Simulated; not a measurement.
The system is HfN.

```
CELL_PARAMETERS angstrom
0.00000 2.45482 2.45482
2.45482 0.00000 2.45482
2.45482 2.45482 0.00000
ATOMIC_POSITIONS crystal
Hf 0.00000 0.00000 0.00000
N 0.25000 0.25000 0.25000
```

The cell comes from a database or a generator and needn't be the stable form of this composition.

Base run:

```yaml
Program: an electronic-structure code
Functional: PBEsol
Potentials_or_basis: all-electron LAPW, scalar-relativistic
Cutoff: 392 eV
Density_cutoff: 1568 eV
Basis_error_allowed: 0.001 eV/atom
k_mesh: 9 × 9 × 9
Occupations: fermi-dirac, width 0.05 eV
Spin: no spin polarisation
Hubbard_terms: Hf d U = 8 eV
```

Its results: band gap on the k mesh none (metal or under the smearing width); pressure 7.6 GPa.

After a change of settings the same cell gave: band gap on the k mesh none (metal or under the smearing width); pressure 0.6 GPa. Which change was it?
A. hubbard terms from Hf d U = 8 eV to Hf d U = 4 eV
B. hubbard terms from Hf d U = 8 eV to none
C. hubbard terms from Hf d U = 8 eV to Hf d U = 2 eV
D. potentials or basis from all-electron LAPW, scalar-relativistic to all-electron PAW datasets made for the crystal; hubbard terms from Hf d U = 8 eV to none

A.

Caveats: U is the effective U less J, on atomic orbitals that reach past the spheres; U without spin polarisation on a metal has little footing.

Not every run made on this cell is shown here.

Cost: 9 timed runs behind this (inputs of 2 atoms) needed 11 to 53 s of wall time each (median 46 s), on one thread of various Arm Neoverse and Intel Xeon processors. Of these: PBEsol single point, 19 s; PBEsol band structure, 43 s. Each time covers all that its run computed. The hosts were shared, and the program was a development build.
